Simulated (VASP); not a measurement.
# KCl (Pm-3m) in VASP: a series of runs, part 2 of 2

VASP 6.6.1. Earlier steps stand in the parts before.

## (4) Equation of state, PBEsol, 27.73 Å³/atom (volume scaled by 0.98)

INCAR

```
SYSTEM = KCl
PREC = Accurate
ENCUT = 520
EDIFF = 1E-7
ISMEAR = -1
SIGMA = 0.05
LREAL = .False.
LASPH = .True.
NELM = 100
ALGO = Normal
ISIF = 2
LWAVE = .False.
LCHARG = .False.
GGA = PS
NBANDS = 15
```

KPOINTS

```
Automatic mesh
0
Gamma
  7 7 7
  0 0 0
```

POSCAR

```
KCl
1.0
    3.8134288075      0.0000000000      0.0000000000
    0.0000000000      3.8134288075      0.0000000000
    0.0000000000      0.0000000000      3.8134288075
K Cl
1 1
Direct
    0.0000000000      0.0000000000      0.0000000000
    0.5000000000      0.5000000000      0.5000000000
```

Started as:

```bash
> cat potpaw_PBE.64/K_sv/POTCAR potpaw_PBE.64/Cl/POTCAR > POTCAR
> mpirun -np 1 vasp_std > vasp.out
```

Run time: 22 s. Hardware: 1 thread of Intel Xeon Platinum 8375C at 2.90GHz (Ice Lake), shared host; peak memory 0.15 GiB.

The run converged. Its results:

```
Free energy            : -6.9049 eV
Pressure               : -1.1 GPa
Band gap on the k mesh : 4.72 eV, indirect (least direct gap 4.91 eV)
```

Caveat: the PAW data sets were made with another functional, which shifts forces and pressure a little; an odd mesh through Γ misses points on the zone boundary, where band edges often lie.

## (5) Equation of state, PBEsol, 28.86 Å³/atom (volume scaled by 1.02)

INCAR is that of step 4.

KPOINTS is that of step 4.

POSCAR

```
KCl
1.0
    3.8646218801      0.0000000000      0.0000000000
    0.0000000000      3.8646218801      0.0000000000
    0.0000000000      0.0000000000      3.8646218801
K Cl
1 1
Direct
    0.0000000000      0.0000000000      0.0000000000
    0.5000000000      0.5000000000      0.5000000000
```

Started as:

```bash
> cat potpaw_PBE.64/K_sv/POTCAR potpaw_PBE.64/Cl/POTCAR > POTCAR
> mpirun -np 1 vasp_std > vasp.out
```

It took 26 s on 1 thread of Intel Xeon Platinum 8375C at 2.90GHz (Ice Lake), shared host; peak memory 0.16 GiB.

It converged, with:

* Free energy: -6.8855 eV
* Pressure: -1.7 GPa
* Band gap on the k mesh: 4.56 eV, indirect (least direct gap 4.75 eV)

Caveat: the PAW data sets were made with another functional, which shifts forces and pressure a little; an odd mesh through Γ misses points on the zone boundary, where band edges often lie.

## (6) Equation of state, PBEsol, 29.43 Å³/atom (volume scaled by 1.04)

INCAR is that of step 5.

KPOINTS is that of step 5.

POSCAR

```
KCl
1.0
    3.8897175305      0.0000000000      0.0000000000
    0.0000000000      3.8897175305      0.0000000000
    0.0000000000      0.0000000000      3.8897175305
K Cl
1 1
Direct
    0.0000000000      0.0000000000      0.0000000000
    0.5000000000      0.5000000000      0.5000000000
```

Potentials or basis: VASP PAW PBE potentials, release 64 (K_sv, Cl).

Started as:

```bash
> cat potpaw_PBE.64/K_sv/POTCAR potpaw_PBE.64/Cl/POTCAR > POTCAR
> mpirun -np 1 vasp_std > vasp.out
```

It took 25 s on 1 thread of Intel Xeon Platinum 8375C at 2.90GHz (Ice Lake), shared host; peak memory 0.16 GiB.

The run converged. Its results:

* Free energy: -6.8730 eV
* Pressure: -1.9 GPa
* Band gap on the k mesh: 4.49 eV, indirect (least direct gap 4.67 eV)

Caveat: the PAW data sets were made with another functional, which shifts forces and pressure a little; an odd mesh through Γ misses points on the zone boundary, where band edges often lie.

## (7) Equation of state, PBEsol, 29.99 Å³/atom (volume scaled by 1.06)

INCAR is that of step 6.

KPOINTS is that of step 6.

POSCAR

```
KCl
1.0
    3.9144934694      0.0000000000      0.0000000000
    0.0000000000      3.9144934694      0.0000000000
    0.0000000000      0.0000000000      3.9144934694
K Cl
1 1
Direct
    0.0000000000      0.0000000000      0.0000000000
    0.5000000000      0.5000000000      0.5000000000
```

Started as:

```bash
> cat potpaw_PBE.64/K_sv/POTCAR potpaw_PBE.64/Cl/POTCAR > POTCAR
> mpirun -np 1 vasp_std > vasp.out
```

It took 24 s on 1 thread of Intel Xeon Platinum 8375C at 2.90GHz (Ice Lake), shared host; peak memory 0.16 GiB.

It converged, with:

```
Free energy            : -6.8588 eV
Pressure               : -2.1 GPa
Band gap on the k mesh : 4.42 eV, indirect (least direct gap 4.60 eV)
```

Caveat: the PAW data sets were made with another functional, which shifts forces and pressure a little; an odd mesh through Γ misses points on the zone boundary, where band edges often lie.

## (8) Equation of state, PBEsol

Potentials or basis: VASP PAW PBE potentials, release 64 (K_sv, Cl).

No new run: the results of the series are fitted here.

What came out:

- Equilibrium volume: 26.22 Å³/atom (rough: see the caveat)
- Bulk modulus: 22 GPa (rough)

Energy against volume, from the lowest point:
```tsv
volume (Å³/atom)	energy (meV/atom)
26.596	0.00
27.162	1.78
27.728	4.91
28.294	9.24
28.860	14.58
29.426	20.85
29.991	27.93
```

Caveat: the minimum lies near or beyond the end of the volumes run; the PAW data sets were made with another functional, which shifts forces and pressure a little.

## (9) Equation of state, PBE, 26.60 Å³/atom (volume scaled by 0.94)

INCAR

```
PREC = Accurate ; ENCUT = 520
EDIFF = 1E-7 ; ISMEAR = -1
SIGMA = 0.05 ; LREAL = False
LASPH = True ; NELM = 60
ALGO = Normal ; ISIF = 2
LWAVE = False ; LCHARG = False
GGA = PE ; NBANDS = 15
```

KPOINTS

```
Automatic mesh
0
Gamma
  7 7 7
```

POSCAR

```
KCl
1.0
    3.7608230702      0.0000000000      0.0000000000
    0.0000000000      3.7608230702      0.0000000000
    0.0000000000      0.0000000000      3.7608230702
K Cl
1 1
Direct
    0.0000000000      0.0000000000      0.0000000000
    0.5000000000      0.5000000000      0.5000000000
```

Potentials or basis: VASP PAW PBE potentials, release 64 (K_sv, Cl).

Started as:

```bash
> cat potpaw_PBE.64/K_sv/POTCAR potpaw_PBE.64/Cl/POTCAR > POTCAR
> mpirun -np 1 vasp_std > vasp.out
```

It took 12 s on 1 thread of Intel Xeon Platinum 8488C (Sapphire Rapids), shared host; peak memory 0.15 GiB.

The run converged. Its results:

* Free energy: -6.6417 eV
* Pressure: 1.3 GPa
* Band gap on the k mesh: 5.09 eV, indirect (least direct gap 5.28 eV)

Caveat: an odd mesh through Γ misses points on the zone boundary, where band edges often lie.

## (10) Equation of state, PBE, 27.16 Å³/atom (volume scaled by 0.96)

INCAR is that of step 9.

KPOINTS

```
regular mesh
0
Gamma
  7 7 7
```

POSCAR

```
KCl
1.0
    3.7873086124      0.0000000000      0.0000000000
    0.0000000000      3.7873086124      0.0000000000
    0.0000000000      0.0000000000      3.7873086124
K Cl
1 1
Direct
    0.0000000000      0.0000000000      0.0000000000
    0.5000000000      0.5000000000      0.5000000000
```

Started as:

```bash
> cat potpaw_PBE.64/K_sv/POTCAR potpaw_PBE.64/Cl/POTCAR > POTCAR
> mpirun -np 1 vasp_std > vasp.out
```

Run time: 10 s. Hardware: 1 thread of Intel Xeon Platinum 8488C (Sapphire Rapids), shared host; peak memory 0.16 GiB.

Results (log left out):

```
Free energy            : -6.6495 eV
Pressure               : 0.8 GPa
Band gap on the k mesh : 4.99 eV, indirect (least direct gap 5.18 eV)
```

Caveat: an odd mesh through Γ misses points on the zone boundary, where band edges often lie.

## (11) Equation of state, PBE, 27.73 Å³/atom (volume scaled by 0.98)

INCAR

```
SYSTEM = KCl
ALGO     = Normal         ! electronic algorithm
EDIFF    = 1E-7           ! SCF threshold, eV
ENCUT    = 520            ! plane-wave cutoff, eV
GGA      = PE             ! functional
ISIF     = 2              ! what is computed and relaxed
ISMEAR   = -1             ! smearing method
LASPH    = .TRUE.         ! aspherical terms in the spheres
LCHARG   = .FALSE.        ! write CHGCAR
LREAL    = .FALSE.        ! projectors in reciprocal space
LWAVE    = .FALSE.        ! write WAVECAR
NBANDS   = 15             ! bands
NELM     = 80             ! most SCF steps
PREC     = Accurate       ! precision mode
SIGMA    = 0.05           ! smearing width, eV
```

KPOINTS

```
k-points
0
G
  7 7 7
  0 0 0
```

POSCAR

```
KCl
1.0
    3.8134288075      0.0000000000      0.0000000000
    0.0000000000      3.8134288075      0.0000000000
    0.0000000000      0.0000000000      3.8134288075
K Cl
1 1
Direct
    0.0000000000      0.0000000000      0.0000000000
    0.5000000000      0.5000000000      0.5000000000
```

Started as:

```bash
> cat potpaw_PBE.64/K_sv/POTCAR potpaw_PBE.64/Cl/POTCAR > POTCAR
> mpirun -np 1 vasp_std > vasp.out
```

Run time: 11 s. Hardware: 1 thread of Intel Xeon Platinum 8488C (Sapphire Rapids), shared host; peak memory 0.15 GiB.

The run converged. Its results:

| Quantity | Value |
| --- | --- |
| Free energy | -6.6539 eV |
| Pressure | 0.4 GPa |
| Band gap on the k mesh | 4.90 eV, indirect (least direct gap 5.09 eV) |

Caveat: an odd mesh through Γ misses points on the zone boundary, where band edges often lie.

## (12) Equation of state, PBE, 28.86 Å³/atom (volume scaled by 1.02)

INCAR

```
SYSTEM = KCl
PREC     = Accurate       ! precision mode
ENCUT    = 520            ! plane-wave cutoff, eV
EDIFF    = 1E-7           ! SCF threshold, eV
ISMEAR   = -1             ! smearing method
SIGMA    = 0.05           ! smearing width, eV
LREAL    = .FALSE.        ! projectors in reciprocal space
LASPH    = .TRUE.         ! aspherical terms in the spheres
NELM     = 100            ! most SCF steps
ALGO     = Normal         ! electronic algorithm
ISIF     = 2              ! what is computed and relaxed
LWAVE    = .FALSE.        ! write WAVECAR
LCHARG   = .FALSE.        ! write CHGCAR
GGA      = PE             ! functional
NBANDS   = 15             ! bands
```

KPOINTS

```
Automatic mesh
0
G
  7 7 7
  0 0 0
```

POSCAR

```
KCl
1.0
    3.8646218801      0.0000000000      0.0000000000
    0.0000000000      3.8646218801      0.0000000000
    0.0000000000      0.0000000000      3.8646218801
K Cl
1 1
Direct
    0.0000000000      0.0000000000      0.0000000000
    0.5000000000      0.5000000000      0.5000000000
```

Potentials or basis: VASP PAW PBE potentials, release 64 (K_sv, Cl).

Started as:

```bash
> cat potpaw_PBE.64/K_sv/POTCAR potpaw_PBE.64/Cl/POTCAR > POTCAR
> mpirun -np 1 vasp_std > vasp.out
```

It took 16 s on 1 thread of Intel Xeon Platinum 8488C (Sapphire Rapids), shared host; peak memory 0.17 GiB.

Results (log left out):

```
Free energy            : -6.6541 eV
Pressure               : -0.4 GPa
Band gap on the k mesh : 4.74 eV, indirect (least direct gap 4.91 eV)
```

Caveat: an odd mesh through Γ misses points on the zone boundary, where band edges often lie.

## (13) Equation of state, PBE, 29.43 Å³/atom (volume scaled by 1.04)

INCAR

```
SYSTEM = KCl
ALGO = Normal
EDIFF = 1E-7
ENCUT = 520
GGA = PE
ISIF = 2
ISMEAR = -1
LASPH = .TRUE.
LCHARG = .FALSE.
LREAL = .FALSE.
LWAVE = .FALSE.
NBANDS = 15
NELM = 60
PREC = Accurate
SIGMA = 0.05
```

KPOINTS

```
k-points
0
G
  7 7 7
  0 0 0
```

POSCAR

```
KCl
1.0
    3.8897175305      0.0000000000      0.0000000000
    0.0000000000      3.8897175305      0.0000000000
    0.0000000000      0.0000000000      3.8897175305
K Cl
1 1
Direct
    0.0000000000      0.0000000000      0.0000000000
    0.5000000000      0.5000000000      0.5000000000
```

Started as:

```bash
> cat potpaw_PBE.64/K_sv/POTCAR potpaw_PBE.64/Cl/POTCAR > POTCAR
> mpirun -np 1 vasp_std > vasp.out
```

It took 14 s on 1 thread of Intel Xeon Platinum 8488C (Sapphire Rapids), shared host; peak memory 0.17 GiB.

The run converged. Its results:

| Quantity | Value |
| --- | --- |
| Free energy | -6.6506 eV |
| Pressure | -0.7 GPa |
| Band gap on the k mesh | 4.66 eV, indirect (least direct gap 4.83 eV) |

Caveat: an odd mesh through Γ misses points on the zone boundary, where band edges often lie.

## (14) Equation of state, PBE, 29.99 Å³/atom (volume scaled by 1.06)

INCAR

```
SYSTEM = KCl
ALGO = Normal ; EDIFF = 1E-7
ENCUT = 520 ; GGA = PE
ISIF = 2 ; ISMEAR = -1
LASPH = .TRUE. ; LCHARG = .FALSE.
LREAL = .FALSE. ; LWAVE = .FALSE.
NBANDS = 15 ; NELM = 60
PREC = Accurate ; SIGMA = 0.05
```

KPOINTS is that of step 13.

POSCAR

```
KCl
1.0
    3.9144934694      0.0000000000      0.0000000000
    0.0000000000      3.9144934694      0.0000000000
    0.0000000000      0.0000000000      3.9144934694
K Cl
1 1
Direct
    0.0000000000      0.0000000000      0.0000000000
    0.5000000000      0.5000000000      0.5000000000
```

Started as:

```bash
> cat potpaw_PBE.64/K_sv/POTCAR potpaw_PBE.64/Cl/POTCAR > POTCAR
> mpirun -np 1 vasp_std > vasp.out
```

It took 15 s on 1 thread of Intel Xeon Platinum 8488C (Sapphire Rapids), shared host; peak memory 0.16 GiB.

The run converged. Its results:

```yaml
Free_energy: -6.6449 eV
Pressure: -1.0 GPa
Band_gap_on_the_k_mesh: 4.58 eV, indirect (least direct gap 4.76 eV)
```

Caveat: an odd mesh through Γ misses points on the zone boundary, where band edges often lie.

## (15) Equation of state, PBE

Potentials or basis: VASP PAW PBE potentials, release 64 (K_sv, Cl).

No new run: the results of the series are fitted here.

What came out:

| Item | Value |
| --- | --- |
| Equilibrium volume | 28.31 Å³/atom |
| Bulk modulus | 18.6 GPa |
| Pressure derivative of the bulk modulus | 4.7 |

Energy against volume, from the lowest point:
```
volume (Å³/atom)  energy (meV/atom)
          26.596               6.78
          27.162               2.91
          27.728               0.71
          28.294               0.00
          28.860               0.59
          29.426               2.37
          29.991               5.21
```
